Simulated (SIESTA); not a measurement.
Runs of SIESTA 5.4.2 on ThTe. Symmetry: Pm-3m, No. 221, cubic system. Conventional cell: a = 3.838 Å, b = 3.838 Å, c = 3.838 Å, α = 90.00°, β = 90.00°, γ = 90.00°. Th (site symmetry m-3m) has 8 Te at 3.32 Å as nearest neighbours. Te (site symmetry m-3m) has 8 Th at 3.32 Å as nearest neighbours. 

```csv
potentials or basis,gap on the mesh (eV),pressure (GPa),relaxed volume (Å³/atom)
"SPMS 1.0 with unnamed-code NC actinides (PBE files) or PseudoDojo by element, DZP (energy shift 0.003 Ry; two zetas on semicore shells)",none,0.0,(a)
"SG15 1.2 with unnamed-code NC actinides (PBE files) or PseudoDojo by element, DZP (energy shift 0.003 Ry; two zetas on semicore shells)",none,0.0,29.99
"unnamed-code NC actinides with PseudoDojo 0.4 standard (PBE files), DZP (energy shift 0.003 Ry; two zetas on semicore shells)",none,-0.1,30.07
"PseudoDojo 0.4 standard with unnamed-code NC actinides (PBE files), DZP (energy shift 0.003 Ry; two zetas on semicore shells)",none,-0.1,30.07
```

Alike in all rows: task relaxation of cell and atoms; level PBE; no spin polarisation; cell relaxed; k mesh 7 × 7 × 7; smearing fermi-dirac 0.05 eV; grid cutoff 800 Ry; energy shift 0.003 Ry.

**Question.** Estimate the missing entries.

**Answer.** (a) 30.02.

Caveats: short orbitals over semicore shells can move pressures by several GPa; the valence orbitals were made in a potential fitted to the semicore shell under them, which widens gaps by tenths of an eV or more; spin-orbit coupling is left out, which moves the levels of the heavy elements; the basis of atomic orbitals isn't converged, which shifts pressures, moduli and gaps.

A k mesh can miss the band edges, and the runs leave out spin-orbit coupling on Te, Th.

A gap of «none» marks a metal or a gap under the smearing width.

Cost: 4 timed runs behind this (PBE cell relaxation; inputs of 2 atoms) took 9.5 to 11 min of wall time each, on one thread of Arm Neoverse V1. Launch command of the longest: `siesta < ThTe.fdf > ThTe.out 2>&1`. The hosts were shared with other jobs, which can slow a run.
